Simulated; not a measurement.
Crystal: Ga.

```xyz
4
Lattice="3.8170 -2.3266 0.0000 3.8170 2.3266 0.0000 0.0000 0.0000 4.4883" Properties=species:S:1:pos:R:3 pbc="T T T"
Ga    2.5773   -1.5260    1.1221
Ga    2.5773    1.5260    3.3662
Ga    5.0566    1.5260    3.3662
Ga    5.0566   -1.5260    1.1221
```

This isn't the form of Ga at room conditions, which is orthorhombic.

Base run:

- Program: an electronic-structure code
- Functional: LDA
- Potentials or basis: all-electron LAPW, scalar-relativistic
- Cutoff: 289 eV
- Density cutoff: 1156 eV
- Basis error allowed: 0.002 eV/atom
- k mesh: 7 × 7 × 6
- Occupations: fermi-dirac, width 0.05 eV
- Spin: no spin polarisation

Its results: pressure -2.2 GPa; largest force 0.043 eV/Å.

Task: The run is repeated on the same cell with these changes: functional from LDA to r2SCAN. What comes out?

Result: Pressure 0.2 GPa; largest force 0.024 eV/Å.

Not every run made on this cell is shown here.

Wall time of the runs with 4 atoms in the input: LDA band structure, 54 s; r2SCAN band structure, 61 s. They ran on 2 threads of Arm Neoverse V1. Each time covers all that its run computed. The hosts were shared, and the program was a development build.
